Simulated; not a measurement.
Runs of the program on BiTe3. It takes space group R3m (No. 160, trigonal). Conventional cell: a = 4.317 Å, b = 4.317 Å, c = 24.875 Å, α = 90.00°, β = 90.00°, γ = 120.00°. Bi (site symmetry 3m) is surrounded by 6 Te at 3.18 to 3.22 Å. Te (site symmetry 3m) is surrounded by 3 Bi at 3.18 Å and 3 Te at 3.27 Å. Te (site symmetry 3m) has 3 Bi at 3.22 Å and 3 Te at 3.30 Å as nearest neighbours. Te (site symmetry 3m) is surrounded by 6 Te at 3.27 to 3.30 Å. The cell comes from a database or a generator and needn't be the stable form of this composition.

| task | level | cutoff (eV) | points for each segment of the path | gap on the mesh (eV) | pressure (GPa) | largest force (eV/Å) |
| --- | --- | --- | --- | --- | --- | --- |
| single point | r2SCAN0 | 500 | - | none | -2.4 | 0.33 |
| band structure | PBEsol | 420 | 14 | none | -2.6 | 0.17 |
| band structure | HSE06 | 420 | 4 | none | -2.0 | 0.24 |
| band structure | revPBE | 420 | 14 | none | (c) | (b) |
| band structure | BLYP | 420 | 14 | none | 3.8 | (a) |

Alike in all rows: potentials or basis built-in PAW; no spin polarisation; cell as given; k mesh 4 × 4 × 4; smearing fermi-dirac 0.05 eV; the mesh is coarse, so values aren't converged.

Problem. Fill in the values left out.

Solution. (a) 0.20; (b) 0.15; (c) 0.8.

Caveats: all runs use coarse meshes; spin-orbit coupling is left out, which moves the levels of the heavy elements; the PAW data sets come from PBE, with cores solved anew for the run's functional, which leaves a small shift of forces and pressure; the thresholds are loose for stress (some runs).

A k mesh can miss the band edges, and the runs leave out spin-orbit coupling on Bi, Te.

A gap of «none» marks a metal or a gap under the smearing width.

Wall times with 4 atoms in the input: PBEsol band structure, 14 s; BLYP band structure, 14 s; revPBE band structure, 22 s; r2SCAN0 single point, 2.4 min; HSE06 band structure, 9.4 min. They ran on 2 threads of Intel Xeon Platinum 8375C (Ice Lake). Launch command: `dft run input.yaml --threads 2 --pin off --max-ram 5632MiB --backend cpu --events-out ev --progress --plain --runs-dir out`. Each time covers all that its run computed. The hosts were shared, and the program was a development build.
